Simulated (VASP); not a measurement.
# YSb in VASP: relaxing the cell with several functionals

Aim: the equilibrium cell of YSb in the rocksalt structure with r2SCAN, PBEsol and LDA. The results are then set beside those of the unnamed code from the same starts.

The runs shown are made with VASP 6.6.1. PAW datasets, plane waves, zero pressure. Computed at 0 K without zero-point motion; spin polarisation is off.

**What was measured.**

YSb is a semimetal with the cubic rock-salt structure, space group Fm-3m. Powder X-ray diffraction on crushed crystals grown from antimony flux gave a refined lattice parameter a = 6.1628 ± 0.0006 Å [1]. Zero-point motion and any thermal expansion make this parameter larger than that of a static lattice, by more than the refinement uncertainty.

Shubnikov–de Haas oscillations were measured on a flux-grown single crystal with a residual resistivity ratio of 63, with the field along [001]. The Fourier spectrum at 2.5 K shows two principal frequencies, 361 T for the α pocket and 877 T for the β pocket [1]. The frequencies are proportional to the extremal cross-sections of the Fermi surface normal to the field, so the β orbit encloses about 2.4 times the area of the α orbit. Lifshitz–Kosevich fits to the temperature dependence of the amplitudes gave cyclotron masses of 0.17 mₑ (α) and 0.27 mₑ (β) [1], which are averages over each orbit.

Angle-resolved photoemission at 30 K, with 53 eV photons on a cleaved (001) surface, places the top of a hole band at −0.75 eV and the bottom of an electron band at −0.30 eV at M̄, relative to the Fermi level [1]. The resulting band gap of 0.45 eV [1] is a local separation below the Fermi level, not a fundamental gap.

Sources

[1] "Magnetoresistance and Shubnikov-de Hass oscillation in YSb" (2016, arXiv:1604.05912)

The values used for the comparison:

“Magnetoresistance and Shubnikov-de Hass oscillation in YSb”, 2016, arxiv:1604.05912 reports, for a powder of YSb: lattice constant a 6.1628 ± 0.0006 Å.

The runs below are set against these values where they give the same quantity.

## Step 1: The cell

The cell comes from an earlier relaxation with PBE in another program.

The symmetry is Fm-3m (No. 225, cubic); conventional cell a = 6.210 Å, 29.93 Å³ an atom. Y has 6 Sb at 3.10 Å; Sb has 6 Y at 3.10 Å.

Coordinates:

```xyz
2
Lattice="0.0000 3.1049 3.1049 3.1049 0.0000 3.1049 3.1049 3.1049 0.0000" Properties=species:S:1:pos:R:3 pbc="T T T"
Y     0.0000    0.0000    0.0000
Sb    3.1049    3.1049    3.1049
```

## Step 2: Relaxation with r2SCAN

The input, INCAR:

```
ENCUT = 600.000000
SIGMA = 0.020000
EDIFF = 1.00e-07
EDIFFG = -5.00e-03
ALGO = Normal
METAGGA = R2SCAN
PREC = Accurate
IBRION = 2
ISIF = 3
ISMEAR = -1
NBANDS = 15
NELM = 120
NSW = 40
LASPH = .TRUE.
LCHARG = .FALSE.
LWAVE = .FALSE.
LREAL = .FALSE.
```

The input, KPOINTS:

```
KPOINTS created by Atomic Simulation Environment
0
Gamma
6 6 6
0 0 0
```

The input, POSCAR:

```
Y  Sb
 1.0000000000000000
     0.0000000000000000    3.1049348274999997    3.1049348274999997
     3.1049348274999997   -0.0000000000000000    3.1049348274999997
     3.1049348274999997    3.1049348274999997   -0.0000000000000000
 Y   Sb
   1   1
Cartesian
 -0.0000000000000000  0.0000000000000000  0.0000000000000000
  3.1049348274999993  3.1049348274999993  3.1049348274999993
```

Potentials: the recommended PBE PAW datasets, 16 valence electrons in the neutral cell.

OSZICAR:

```text
N       E                     dE             d eps       ncg     rms          rms(c)
DAV:   1     0.160725890256E+02    0.16073E+02   -0.78936E+03   480   0.110E+03
DAV:   2    -0.494396263357E+02   -0.65512E+02   -0.61596E+02   641   0.209E+02
DAV:   3    -0.527276372425E+02   -0.32880E+01   -0.32051E+01   699   0.348E+01
DAV:   4    -0.528536577143E+02   -0.12602E+00   -0.12592E+00   569   0.648E+00
DAV:   5    -0.528561822329E+02   -0.25245E-02   -0.25243E-02   689   0.777E-01    0.252E+01
DAV:   6    -0.488791093573E+02    0.39771E+01   -0.20488E+00   686   0.947E+00    0.173E+01
DAV:   7    -0.488706535647E+02    0.84558E-02   -0.12690E+00   543   0.765E+00    0.415E+00
DAV:   8    -0.488037644428E+02    0.66889E-01   -0.11700E-01   508   0.248E+00    0.173E+00
DAV:   9    -0.487919950365E+02    0.11769E-01   -0.59111E-02   536   0.154E+00    0.608E-01
DAV:  10    -0.487918140891E+02    0.18095E-03   -0.25716E-03   599   0.371E-01    0.103E-01
DAV:  11    -0.487919599261E+02   -0.14584E-03   -0.25722E-04   640   0.123E-01    0.558E-02
DAV:  12    -0.487919590120E+02    0.91419E-06   -0.18957E-05   643   0.330E-02    0.451E-02
DAV:  13    -0.487919617447E+02   -0.27327E-05   -0.40195E-06   543   0.175E-02    0.806E-03
DAV:  14    -0.487919616564E+02    0.88245E-07   -0.18062E-07   641   0.275E-03
   1 F= -.48791962E+02 E0= -.48791958E+02  d E =-.487920E+02
       N       E                     dE             d eps       ncg     rms          rms(c)
DAV:   1    -0.487925424555E+02   -0.58071E-03   -0.12132E-02   613   0.760E-01    0.162E-01
DAV:   2    -0.487921568450E+02    0.38561E-03   -0.14560E-03   613   0.281E-01    0.971E-02
DAV:   3    -0.487919721835E+02    0.18466E-03   -0.93676E-04   837   0.177E-01    0.113E-01
DAV:   4    -0.487919713474E+02    0.83618E-06   -0.67033E-05   862   0.562E-02    0.557E-02
DAV:   5    -0.487919767715E+02   -0.54242E-05   -0.51642E-05   789   0.237E-02    0.824E-03
DAV:   6    -0.487919754884E+02    0.12832E-05   -0.30521E-06   557   0.133E-02    0.925E-03
DAV:   7    -0.487919748803E+02    0.60802E-06   -0.14830E-07   512   0.329E-03    0.486E-03
DAV:   8    -0.487919739798E+02    0.90050E-06   -0.32213E-07   550   0.483E-03    0.250E-03
DAV:   9    -0.487919740380E+02   -0.58169E-07   -0.23965E-08   296   0.134E-03
   2 F= -.48791974E+02 E0= -.48791970E+02  d E =-.123816E-04
       N       E                     dE             d eps       ncg     rms          rms(c)
DAV:   1    -0.487921081938E+02   -0.13421E-03   -0.25203E-03   627   0.346E-01    0.736E-02
DAV:   2    -0.487920279718E+02    0.80222E-04   -0.30197E-04   606   0.128E-01    0.442E-02
DAV:   3    -0.487919898342E+02    0.38138E-04   -0.19369E-04   837   0.805E-02    0.512E-02
DAV:   4    -0.487919908092E+02   -0.97497E-06   -0.13774E-05   862   0.255E-02    0.254E-02
DAV:   5    -0.487919939883E+02   -0.31791E-05   -0.10555E-05   789   0.107E-02    0.373E-03
DAV:   6    -0.487919942010E+02   -0.21275E-06   -0.62168E-07   550   0.595E-03    0.418E-03
DAV:   7    -0.487919947028E+02   -0.50173E-06   -0.26451E-08   317   0.149E-03    0.224E-03
DAV:   8    -0.487919951609E+02   -0.45813E-06   -0.63937E-08   380   0.228E-03    0.110E-03
DAV:   9    -0.487919951269E+02    0.33997E-07   -0.87319E-09   296   0.806E-04
   3 F= -.48791995E+02 E0= -.48791991E+02  d E =-.334705E-04
```

OUTCAR, selected sections:

```text
k-points           NKPTS =     16   k-points in BZ     NKDIM =     16   number of bands    NBANDS=     15

   NELECT =      16.0000    total number of electrons

   dimension x,y,z NGX =    36 NGY =   36 NGZ =   36
   dimension x,y,z NGXF=    72 NGYF=   72 NGZF=   72

  energy-cutoff  :      600.00
  volume of cell :       59.96
      direct lattice vectors                 reciprocal lattice vectors
     0.000000000  3.106622713  3.106622713    -0.160946483  0.160946483  0.160946483
     3.106622713  0.000000000  3.106622713     0.160946483 -0.160946483  0.160946483
     3.106622713  3.106622713  0.000000000     0.160946483  0.160946483 -0.160946483

 k-points in reciprocal lattice and weights: KPOINTS created by Atomic Simulation Env
   0.00000000  0.00000000  0.00000000       0.005
   0.16666667  0.00000000  0.00000000       0.037
   0.33333333  0.00000000  0.00000000       0.037
   0.50000000  0.00000000  0.00000000       0.019
   0.16666667  0.16666667  0.00000000       0.028
   0.33333333  0.16666667  0.00000000       0.111
   0.50000000  0.16666667  0.00000000       0.111
  -0.33333333  0.16666667  0.00000000       0.111
[... 8 more k-points ...]

 E-fermi :   4.9515

 k-point     1 :       0.0000    0.0000    0.0000
  band No.  band energies     occupation
      1     -39.4831      2.00000
      2     -18.7742      2.00000
      3     -18.7742      2.00000
      4     -18.7742      2.00000
      5      -5.1966      2.00000
      6       5.6615      0.00000
      7       5.6615      0.00000
      8       5.6615      0.00000
      9       6.3561      0.00000
     10       6.3561      0.00000
     11       6.3561      0.00000
     12       6.8415      0.00000
     13       6.8415      0.00000
     14       9.6328      0.00000
     15      12.1853      0.00000

 k-point     2 :       0.1667    0.0000    0.0000
  band No.  band energies     occupation
      1     -39.4819      2.00000
      2     -18.7994      2.00000
      3     -18.7752      2.00000
      4     -18.7752      2.00000
      5      -4.9068      2.00000
      6       3.7736      2.00000
      7       4.4780      2.00000
      8       4.4780      2.00000
      9       6.7382      0.00000
     10       6.7382      0.00000
     11       6.9415      0.00000
     12       8.4186      0.00000
     13       8.4186      0.00000
     14      11.0225      0.00000
     15      12.8224      0.00000

 k-point     3 :       0.3333    0.0000    0.0000
  band No.  band energies     occupation
      1     -39.4794      2.00000
      2     -18.8490      2.00000
      3     -18.7772      2.00000
      4     -18.7772      2.00000
      5      -4.1922      2.00000
      6       1.6758      2.00000
      7       3.4765      2.00000
      8       3.4765      2.00000
      9       7.4707      0.00000
     10       7.5714      0.00000
     11       7.5714      0.00000
     12      10.4878      0.00000
     13      10.5714      0.00000
     14      10.5714      0.00000
     15      13.0231      0.00000

 k-point     4 :       0.5000    0.0000    0.0000
  band No.  band energies     occupation
      1     -39.4782      2.00000
      2     -18.8735      2.00000
      3     -18.7782      2.00000
      4     -18.7782      2.00000
      5      -3.7070      2.00000
      6       0.7196      2.00000
      7       3.1302      2.00000
      8       3.1302      2.00000
      9       8.2199      0.00000
     10       8.2200      0.00000
     11       8.5200      0.00000
     12       8.7567      0.00000
     13      11.3579      0.00000
     14      11.3579      0.00000
     15      12.3338      0.00000

[... the tables of k-points 5 to 16 left out ...]

  Total        0.0033068      0.0033068      0.0033068      0.0000000     -0.0000000      0.0000000
  in kB        0.0883539      0.0883539      0.0883539      0.0000000     -0.0000000      0.0000000
  external PRESSURE =       0.0883539 kB  Pullay stress =       0.0000000 kB

 POSITION                                       TOTAL-FORCE (eV/Angst)
 -----------------------------------------------------------------------------------
      0.00000      0.00000      0.00000         0.000000     -0.000000      0.000000
      3.10662      3.10662      3.10662        -0.000000      0.000000     -0.000000
 -----------------------------------------------------------------------------------
    total drift:                               -0.000000      0.000000      0.000000

  FREE ENERGIE OF THE ION-ELECTRON SYSTEM (eV)
  ---------------------------------------------------
  free  energy   TOTEN  =       -48.7919951269 eV

  energy  without entropy=      -48.7919868688  energy(sigma->0) =      -48.79199100
```

CONTCAR

```
Y  Sb
   1.00000000000000
     0.0000000000000000    3.1066227132491888    3.1066227132491888
     3.1066227132491888    0.0000000000000000    3.1066227132491888
     3.1066227132491888    3.1066227132491888    0.0000000000000000
  Y               Sb
     1     1
Direct
     0.0000000000000000    0.0000000000000000    0.0000000000000000
     0.5000000000000000    0.5000000000000000    0.5000000000000000

  0.00000000E+00  0.00000000E+00  0.00000000E+00
  0.00000000E+00  0.00000000E+00  0.00000000E+00
```

```
                       before   after   change
                a (Å)   6.210   6.213  +0.05 %
     volume (Å³/atom)  29.933  29.982  +0.16 %
shortest distance (Å)   3.105   3.107  +0.05 %
          space group   Fm-3m   Fm-3m     same
```

## Step 3: PBEsol: cell and atoms

INCAR: that of step 2 with these lines changed.

```diff
@@ -4,4 +4,3 @@
 EDIFFG = -5.00e-03
-ALGO = Normal
-METAGGA = R2SCAN
+GGA = PS
 PREC = Accurate
```

KPOINTS is that of step 2.

POSCAR is that of step 2.

OSZICAR:

```text
N       E                     dE             d eps       ncg     rms          rms(c)
DAV:   1     0.517616461263E+02    0.51762E+02   -0.76615E+03   480   0.107E+03
DAV:   2    -0.115367058304E+02   -0.63298E+02   -0.59472E+02   641   0.201E+02
DAV:   3    -0.144875772656E+02   -0.29509E+01   -0.29085E+01   655   0.332E+01
DAV:   4    -0.146063073096E+02   -0.11873E+00   -0.11870E+00   606   0.614E+00
DAV:   5    -0.146090294567E+02   -0.27221E-02   -0.27217E-02   697   0.794E-01    0.244E+01
DAV:   6    -0.138358378694E+02    0.77319E+00   -0.91835E-01   543   0.547E+00    0.180E+01
DAV:   7    -0.137867654250E+02    0.49072E-01   -0.64090E-01   647   0.465E+00    0.388E+00
DAV:   8    -0.137584296307E+02    0.28336E-01   -0.22432E-01   508   0.291E+00    0.792E-01
DAV:   9    -0.137504064941E+02    0.80231E-02   -0.17120E-02   522   0.899E-01    0.165E-01
DAV:  10    -0.137500413883E+02    0.36511E-03   -0.25160E-03   634   0.292E-01    0.326E-01
DAV:  11    -0.137501495505E+02   -0.10816E-03   -0.42842E-04   651   0.136E-01    0.180E-01
DAV:  12    -0.137500558616E+02    0.93689E-04   -0.18636E-04   545   0.839E-02    0.338E-02
DAV:  13    -0.137500582521E+02   -0.23905E-05   -0.17244E-05   614   0.250E-02    0.583E-03
DAV:  14    -0.137500567123E+02    0.15398E-05   -0.26632E-06   647   0.933E-03    0.336E-03
DAV:  15    -0.137500567422E+02   -0.29909E-07   -0.24211E-07   572   0.311E-03
   1 F= -.13750057E+02 E0= -.13749423E+02  d E =-.137501E+02
       N       E                     dE             d eps       ncg     rms          rms(c)
DAV:   1    -0.141533047572E+02   -0.40325E+00   -0.74821E+00   669   0.177E+01    0.462E+00
DAV:   2    -0.138487750873E+02    0.30453E+00   -0.70059E-01   625   0.616E+00    0.249E+00
DAV:   3    -0.137484318003E+02    0.10034E+00   -0.48295E-01   775   0.360E+00    0.218E+00
DAV:   4    -0.137625765711E+02   -0.14145E-01   -0.21472E-02   543   0.121E+00    0.641E-01
DAV:   5    -0.137632164052E+02   -0.63983E-03   -0.22554E-02   802   0.667E-01    0.184E-01
DAV:   6    -0.137640912293E+02   -0.87482E-03   -0.18087E-03   796   0.258E-01    0.872E-02
DAV:   7    -0.137640894663E+02    0.17630E-05   -0.16757E-04   529   0.798E-02    0.613E-02
DAV:   8    -0.137641174693E+02   -0.28003E-04   -0.68594E-05   536   0.772E-02    0.179E-02
DAV:   9    -0.137641183403E+02   -0.87108E-06   -0.47173E-06   494   0.208E-02    0.610E-03
DAV:  10    -0.137641189499E+02   -0.60954E-06   -0.49469E-07   564   0.547E-03    0.743E-03
DAV:  11    -0.137641185494E+02    0.40044E-06   -0.42619E-07   660   0.465E-03    0.150E-03
DAV:  12    -0.137641185126E+02    0.36839E-07   -0.17021E-08   289   0.946E-04
   2 F= -.13764119E+02 E0= -.13763248E+02  d E =-.140618E-01
       N       E                     dE             d eps       ncg     rms          rms(c)
DAV:   1    -0.138196772380E+02   -0.55559E-01   -0.91262E-01   717   0.629E+00    0.167E+00
DAV:   2    -0.137824040576E+02    0.37273E-01   -0.10796E-01   648   0.233E+00    0.929E-01
DAV:   3    -0.137686240631E+02    0.13780E-01   -0.58009E-02   823   0.128E+00    0.814E-01
DAV:   4    -0.137707260510E+02   -0.21020E-02   -0.26883E-03   494   0.423E-01    0.292E-01
DAV:   5    -0.137709160513E+02   -0.19000E-03   -0.38557E-03   786   0.266E-01    0.527E-02
DAV:   6    -0.137709769047E+02   -0.60853E-04   -0.17365E-04   550   0.840E-02    0.299E-02
DAV:   7    -0.137709806134E+02   -0.37087E-05   -0.15463E-05   686   0.197E-02    0.258E-02
DAV:   8    -0.137709834403E+02   -0.28269E-05   -0.92592E-06   522   0.288E-02    0.853E-03
DAV:   9    -0.137709840731E+02   -0.63283E-06   -0.45445E-07   593   0.532E-03    0.336E-03
DAV:  10    -0.137709841208E+02   -0.47652E-07   -0.92715E-08   457   0.266E-03
   3 F= -.13770984E+02 E0= -.13769931E+02  d E =-.209274E-01
```

From OUTCAR:

```text
k-points           NKPTS =     16   k-points in BZ     NKDIM =     16   number of bands    NBANDS=     15

   NELECT =      16.0000    total number of electrons

   dimension x,y,z NGX =    36 NGY =   36 NGZ =   36
   dimension x,y,z NGXF=    72 NGYF=   72 NGZF=   72

  energy-cutoff  :      600.00
  volume of cell :       57.29
      direct lattice vectors                 reciprocal lattice vectors
     0.000000000  3.059711145  3.059711145    -0.163414119  0.163414119  0.163414119
     3.059711145  0.000000000  3.059711145     0.163414119 -0.163414119  0.163414119
     3.059711145  3.059711145  0.000000000     0.163414119  0.163414119 -0.163414119

 k-points in reciprocal lattice and weights: KPOINTS created by Atomic Simulation Env
   0.00000000  0.00000000  0.00000000       0.005
   0.16666667  0.00000000  0.00000000       0.037
   0.33333333  0.00000000  0.00000000       0.037
   0.50000000  0.00000000  0.00000000       0.019
   0.16666667  0.16666667  0.00000000       0.028
   0.33333333  0.16666667  0.00000000       0.111
   0.50000000  0.16666667  0.00000000       0.111
  -0.33333333  0.16666667  0.00000000       0.111
[... 8 more k-points ...]

 E-fermi :   5.0421

 k-point     1 :       0.0000    0.0000    0.0000
  band No.  band energies     occupation
      1     -37.3965      2.00000
      2     -17.3913      2.00000
      3     -17.3913      2.00000
      4     -17.3913      2.00000
      5      -4.7222      2.00000
      6       6.0757      0.00000
      7       6.0757      0.00000
      8       6.0757      0.00000
      9       6.3329      0.00000
     10       6.3329      0.00000
     11       6.3329      0.00000
     12       7.0032      0.00000
     13       7.0032      0.00000
     14       9.4224      0.00000
     15      11.7554      0.00000

 k-point     2 :       0.1667    0.0000    0.0000
  band No.  band energies     occupation
      1     -37.3950      2.00000
      2     -17.4220      2.00000
      3     -17.3925      2.00000
      4     -17.3925      2.00000
      5      -4.4196      2.00000
      6       4.0327      2.00000
      7       4.7868      1.99999
      8       4.7868      1.99999
      9       6.7436      0.00000
     10       6.7436      0.00000
     11       6.9398      0.00000
     12       8.6605      0.00000
     13       8.6605      0.00000
     14      10.9253      0.00000
     15      12.5199      0.00000

 k-point     3 :       0.3333    0.0000    0.0000
  band No.  band energies     occupation
      1     -37.3919      2.00000
      2     -17.4823      2.00000
      3     -17.3950      2.00000
      4     -17.3950      2.00000
      5      -3.6687      2.00000
      6       1.9191      2.00000
      7       3.7781      2.00000
      8       3.7781      2.00000
      9       7.4127      0.00000
     10       7.5788      0.00000
     11       7.5788      0.00000
     12      10.4529      0.00000
     13      10.8194      0.00000
     14      10.8194      0.00000
     15      13.1220      0.00000

 k-point     4 :       0.5000    0.0000    0.0000
  band No.  band energies     occupation
      1     -37.3904      2.00000
      2     -17.5119      2.00000
      3     -17.3962      2.00000
      4     -17.3962      2.00000
      5      -3.1480      2.00000
      6       0.9424      2.00000
      7       3.4312      2.00000
      8       3.4312      2.00000
      9       8.2276      0.00000
     10       8.2276      0.00000
     11       8.4948      0.00000
     12       8.6582      0.00000
     13      11.4483      0.00000
     14      11.4483      0.00000
     15      12.6355      0.00000

[... the tables of k-points 5 to 16 left out ...]

  Total       -0.0043991     -0.0043991     -0.0043991      0.0000000      0.0000000     -0.0000000
  in kB       -0.1230264     -0.1230264     -0.1230264      0.0000000      0.0000000     -0.0000000
  external PRESSURE =      -0.1230264 kB  Pullay stress =       0.0000000 kB

 POSITION                                       TOTAL-FORCE (eV/Angst)
 -----------------------------------------------------------------------------------
      0.00000      0.00000      0.00000        -0.000000     -0.000000     -0.000000
      3.05971      3.05971      3.05971         0.000000      0.000000      0.000000
 -----------------------------------------------------------------------------------
    total drift:                               -0.000000      0.000000      0.000000

  FREE ENERGIE OF THE ION-ELECTRON SYSTEM (eV)
  ---------------------------------------------------
  free  energy   TOTEN  =       -13.7709841208 eV

  energy  without entropy=      -13.7688774480  energy(sigma->0) =      -13.76993078
```

CONTCAR

```
Y  Sb
   1.00000000000000
     0.0000000000000000    3.0597111447625380    3.0597111447625380
     3.0597111447625380    0.0000000000000000    3.0597111447625380
     3.0597111447625380    3.0597111447625380    0.0000000000000000
  Y               Sb
     1     1
Direct
     0.0000000000000000    0.0000000000000000    0.0000000000000000
     0.5000000000000000    0.5000000000000000    0.5000000000000000

  0.00000000E+00  0.00000000E+00  0.00000000E+00
  0.00000000E+00  0.00000000E+00  0.00000000E+00
```

```
                       before   after   change
                a (Å)   6.210   6.119  -1.46 %
     volume (Å³/atom)  29.933  28.645  -4.31 %
shortest distance (Å)   3.105   3.060  -1.46 %
          space group   Fm-3m   Fm-3m     same
```

[end of part 1 of 2]
